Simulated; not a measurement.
# Does relaxation matter for the field gradients of H5ClO2?

Start: a structure deposited in the COD, taken as it stands.

Space group P2_1/c (No. 14); a = 3.9910, b = 12.0550, c = 6.6980 Å, β = 100.58°.

```csv
site,Wyckoff,site symmetry,x,y,z
H1,4e,1,0.3800,0.1600,0.9250
H5,4e,1,0.2200,0.1100,0.4100
H9,4e,1,0.7300,0.1900,0.0750
H13,4e,1,0.4300,0.0930,0.1600
H17,4e,1,0.1400,0.9900,0.2800
Cl,4e,1,0.0182,0.3277,0.1482
O25,4e,1,0.2949,0.0572,0.2974
O29,4e,1,0.5533,0.1279,0.0244
```

One atom of each set is listed.

The numbers come from a DFT calculation (PBE, plane waves and PAW, scalar-relativistic, 420 eV cutoff, Γ-centred 6×2×4 k-points, Fermi–Dirac smearing 0.02 eV).

The largest force at the start is 2.9 eV/Å. Relaxing the ions at fixed cell moves them by 0.343 Å at most (atom 20, H) and 0.171 Å rms.

```tsv
site	moved (Å)	first shell before	first shell after	V_zz before (10²¹ V/m²)	η before
H1	0.192	1 O at 0.95 Å	1 O at 1.01 Å	4.49	0.10
H5	0.098	1 O at 1.07 Å	1 O at 0.99 Å	1.65	0.24
H9	0.211	1 O at 1.04 Å	1 O at 1.01 Å	2.09	0.15
H13	0.108	2 O at 1.19–1.23 Å, angle 178°	2 O at 1.13–1.29 Å, angle 173°	0.46	0.53
H17	0.343	1 O at 1.01 Å	1 O at 0.99 Å	2.81	0.17
Cl	0.053	4 H at 2.03–2.14 Å	4 H at 2.00–2.12 Å	-4.43	0.52
O25	0.083	3 H at 1.01–1.23 Å	3 H at 0.99–1.29 Å	-16.21	0.40
O29	0.070	3 H at 0.95–1.19 Å	3 H at 1.01–1.13 Å	-12.67	0.54
```

Task: What are V_zz and η after the relaxation?

Result: 

```tsv
site	V_zz after	η after	change of V_zz
H1	2.71	0.14	-1.78
H5	3.28	0.15	+1.63
H9	2.83	0.13	+0.74
H13	0.62	0.38	+0.16
H17	3.23	0.15	+0.42
Cl	2.96	0.70	–
O25	-15.50	0.49	+0.71
O29	-12.86	0.43	-0.19
```

The largest change of V_zz along a kept axis is on H1, from 4.49 to 2.71. The whole tensor moves most on O25, by 7.13 along its most changed direction. In per cent, |V_zz| changes by -40 to +99 on H, -4 to +1 on O (all sites that start above 0.5, bar those whose gradient vanishes or changes sign or whose main axis turns by over 40°). Where |V_zz| stays above 0.1 and the axes keep their order, η moves most on H13, from 0.53 to 0.38. On Cl the largest principal value lies along another axis in the second run, so the two V_zz can't be compared directly.

The lattice is static: at room temperature water may turn and average the couplings of its hydrogen.

Cost: of two timed runs behind this (inputs of 32 atoms), the shorter needed 60 s of wall time and the longer 5.8 min, on one thread of Arm Neoverse V1. Launch command: `dft run input.yaml --threads 1 --pin off --max-ram 3072MiB --backend cpu --events-out ev --progress --plain --runs-dir out`. The hosts were shared, so the times are rough. The program was a development build.
